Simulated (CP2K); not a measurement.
SiO2:

```
CELL_PARAMETERS angstrom
5.06339 0.00000 0.00000
0.21527 5.05881 0.00000
-2.63933 -2.52940 3.50342
ATOMIC_POSITIONS crystal
Si 0.75000 0.25000 0.50000
Si 0.00000 0.00000 0.00000
O 0.87500 0.02821 0.65321
O 0.77821 0.12500 0.15321
O 0.97179 0.62500 0.84679
O 0.37500 0.22179 0.34679
```

The cell comes from a database or a generator and needn't be the stable form of this composition.

Base run:

| Quantity | Value |
| --- | --- |
| Program | CP2K 2026.2 |
| Functional | PBE |
| Potentials or basis | POTENTIAL_UZH Si GTH-PBE-q4, O GTH-PBE-q6; DZVP-MOLOPT-PBE-GTH basis |
| Density cutoff | 11565 eV |
| k mesh | 8 × 8 × 8 |
| Occupations | fermi-dirac, width 0.05 eV |
| Spin | no spin polarisation |

Its results: band gap on the k mesh 6.66 eV, direct; pressure 4.5 GPa; largest force 0.308 eV/Å.

Q: The run is repeated on the same cell with these changes: functional from PBE to SCAN. What comes out?

A: Band gap on the k mesh 7.17 eV, direct; pressure 0.8 GPa; largest force 0.181 eV/Å.

SCAN gives the wider gap, since meta-GGAs in the generalised Kohn-Sham scheme recover part of the derivative discontinuity.

Caveats: the basis of atomic orbitals isn't converged, which shifts pressures, moduli and gaps; the potentials were made for another functional, which shifts forces and pressure (some runs).

A k mesh can miss the band edges.

Wall time of the runs with 6 atoms in the input: PBE single point, 24 s; SCAN single point, 49 s. They ran on 2 MPI ranks of Arm Neoverse V2. Launch command: `OMP_NUM_THREADS=1 mpirun -n 2 cp2k.psmp -i sio2_scf.inp -o sio2_scf.out`. Each time covers all that its run computed. The hosts were shared with other jobs, which can slow a run.
